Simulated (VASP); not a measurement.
# YTe: equation of state with PBE

The system is YTe.

```xyz
2
Lattice="0.0000 3.0400 3.0400 3.0400 0.0000 3.0400 3.0400 3.0400 0.0000" Properties=species:S:1:pos:R:3 pbc="T T T"
Te    0.0000    0.0000    0.0000
Y     3.0400    3.0400    3.0400
```

| Item | Value |
| --- | --- |
| Program | VASP 6.6.1 |
| Task | equation of state |
| Functional | PBE |
| Potentials or basis | VASP PAW PBE potentials, release 64 (Te, Y_sv) |
| Cutoff | 520 eV |
| k mesh | 8 × 8 × 8 |
| Occupations | fermi-dirac, width 0.05 eV |
| Spin | no spin polarisation |
| Further INCAR settings | ALGO = Normal; EDIFF = 1e-07; NBANDS = 16 |

| Item | Value |
| --- | --- |
| Equilibrium volume | 29.37 Å³/atom |
| Bulk modulus | 62 GPa |
| Pressure derivative of the bulk modulus | 4.3 |

Energy against volume, from the lowest point:
```tsv
volume (Å³/atom)	energy (meV/atom)
26.409	69.04
26.971	43.60
27.533	24.57
28.094	11.33
28.656	3.31
29.218	0.00
29.780	0.95
```

All runs of the series together: 3.8 min on 1 thread of Intel(R) Xeon(R) Platinum 8488C (Sapphire Rapids), with other jobs on the host.

Spin-orbit coupling is left out, which matters for the levels of Te. Zero-point motion and thermal expansion aren't in these numbers.
